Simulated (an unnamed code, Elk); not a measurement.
**Volume dependence in BaTiO₃ by APW+lo**

```xyz
5
Lattice="3.9841 0.0000 0.0000 0.0000 2.8371 2.8458 0.0000 -2.8371 2.8458" Properties=species:S:1:pos:R:3 pbc="T T T"
Ba    0.0000    0.0000    0.0000
Ti    1.9921    0.0000    2.8908
O     0.0000    0.0000    2.8008
O     1.9921   -1.3936    4.2579
O     1.9921    1.3936    4.2579
```

Atom numbers follow the list: Ba1, Ti2, O3, O4, O5.

The cell is COD entry 9016084, as deposited and not checked against the literature; nothing was relaxed.

Spin–orbit coupling is left out, though it moves levels of the heavy atoms by tenths of an eV or more.

Theory: DFT, PBE, all-electron APW+lo, Dirac cores, scalar-relativistic bands in Elk 11.2.3 with local patches.

Sampling and basis: a Γ-centred 6×6×6 k mesh, Fermi–Dirac smearing of 0.0544 eV, R·Kmax = 8 on the mean sphere radius, lmax = 10, no spin polarisation; local orbitals for empty d or f shells were added to the species files; the unnamed code's LAPW agrees with Elk's plain run of this crystal within 0.15 eV in the gap (where the two part, Elk's levels and gaps are left out).

Sphere radii are held at Ba 2.25, Ti 1.92, O 1.44 bohr in all runs.

```tsv
run	gap on the k mesh (eV)	sphere charge Ba1 (e)	sphere charge Ti2 (e)	sphere charge O3 (e)
V/V(cell) = 0.96	1.93	52.337	19.223	6.665
V/V(cell) = 0.99	1.87	52.324	19.195	6.650
V/V(cell) = 1	1.85	52.320	19.187	6.645
V/V(cell) = 1.02	1.80	52.313	19.170	6.636
V/V(cell) = 1.06	1.72	52.299	19.142	6.619
```

Wall times with 5 atoms in the input: unnamed code, 92 s on 2 threads of Intel Xeon 6975P-C (Granite Rapids). Time covers all that its run computed. The hosts were shared, and the unnamed code was a development build.
